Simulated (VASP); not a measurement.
The system is YSi2.

```
CELL_PARAMETERS angstrom
3.85000 0.00000 0.00000
-1.92500 3.33420 0.00000
0.00000 0.00000 4.14000
ATOMIC_POSITIONS crystal
Y 0.00000 0.00000 0.00000
Si 0.33333 0.66667 0.50000
Si 0.66667 0.33333 0.50000
```

```yaml
Program: VASP 6.6.1
Task: relaxation of cell and atoms
Functional: PBE
Potentials_or_basis: VASP PAW PBE potentials, release 64 (Y_sv, Si)
Cutoff: 600 eV
k_mesh: 6 × 6 × 4
Occupations: gaussian, width 0.1 eV
Spin: no spin polarisation
```

At the start: pressure 10.8 GPa; volume 17.71 Å³/atom.

Q: Where does the relaxation end?

A: Over 6 steps the energy falls by 94.3 meV/atom and the volume is 19.21 Å³/atom (+8.4 %); space group P6/mmm (No. 191, to 0.05 Å).

Step by step:
| step | energy change (eV) | largest force (eV/Å) | pressure (GPa) | volume (Å³) |
| --- | --- | --- | --- | --- |
| 1 | 0.0000 | 0.0000 | 10.81 | 53.14 |
| 2 | -0.1728 | 0.0000 | -6.34 | 62.75 |
| 3 | -0.2588 | 0.0000 | -1.45 | 58.93 |
| 4 | -0.2588 | 0.0000 | -1.25 | 58.81 |
| 5 | -0.2812 | 0.0000 | -0.35 | 57.92 |
| 6 | -0.2829 | 0.0000 | -0.03 | 57.63 |

Final structure:
```yaml
crystal:
  lattice:
    - [4.06594, 0.00000, 0.00000]
    - [-2.03297, 3.52120, 0.00000]
    - [0.00000, 0.00000, 4.02507]
  atoms:
    - { symbol: Y, position: [0.00000, 0.00000, 0.00000] }
    - { symbol: Si, position: [0.33333, 0.66667, 0.50000] }
    - { symbol: Si, position: [0.66667, 0.33333, 0.50000] }
```

Caveat: the k mesh is coarse (spacing up to 0.38 Å⁻¹), so the values aren't converged.

Timing: the PBE cell relaxation behind this (3 atoms in its input) took 87 s (wall time) on one MPI rank of Intel Xeon Platinum 8259CL (Skylake/Cascade Lake). The command was `mpirun -np 1 vasp_std > vasp.out`. The host was shared, so the time is rough.
